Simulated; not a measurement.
**InGaAs2: iterations to self-consistency**

Computed with an electronic-structure code, DFT PBEsol, scalar-relativistic, plane waves, PAW.

```cif
data_structure
_symmetry_space_group_name_H-M 'P 1'
_symmetry_Int_Tables_number 1
_cell_length_a 7.3197
_cell_length_b 7.3197
_cell_length_c 7.3197
_cell_angle_alpha 33.580
_cell_angle_beta 33.580
_cell_angle_gamma 33.580
_cell_volume 106.87
loop_
_atom_site_label
_atom_site_type_symbol
_atom_site_fract_x
_atom_site_fract_y
_atom_site_fract_z
_atom_site_occupancy
In1 In 0.62486 0.62486 0.62486 1
Ga1 Ga 0.12479 0.12479 0.12479 1
As1 As 0.00475 0.00475 0.00475 1
As2 As 0.49560 0.49560 0.49560 1
```

```json
{
 "plane-wave cutoff": "420 eV",
 "Γ-centred k-mesh": "12×12×12",
 "occupation rule": "Gaussian smearing, 0.1 eV",
 "spin treatment": "unpolarised"
}
```

Each run starts from superposed atomic densities and uses the program's default quasi-Newton mixer with a history of 8 with its automatic preconditioner, at most 120 iterations and the default threshold on the density residual; only the mixing step differs.

| mixing step | iterations | converged | density residual (eV) at iterations 1, 3, 5 |
| --- | --- | --- | --- |
| 0.05 | 10 | yes | 1.5 0.048 0.0029 |
| 0.1 | 10 | yes | 1.5 0.039 0.0014 |
| 0.2 | 10 | yes | 1.5 0.035 0.0006 |
| 0.6 | 9 | yes | 1.5 0.03 0.00072 |
| 1 | 9 | yes | 1.5 0.039 0.00077 |

Cost: 5 timed runs behind this (PBEsol single point; inputs of 4 atoms) needed 82 to 90 s of wall time each (median 84 s), on one thread of Arm Neoverse V1. Launch command: `dft run input.yaml --threads 1 --pin off --max-ram 2560MiB --backend cpu --events-out ev --progress --plain --runs-dir out`. The hosts were shared, so the times are rough. The program was a development build.
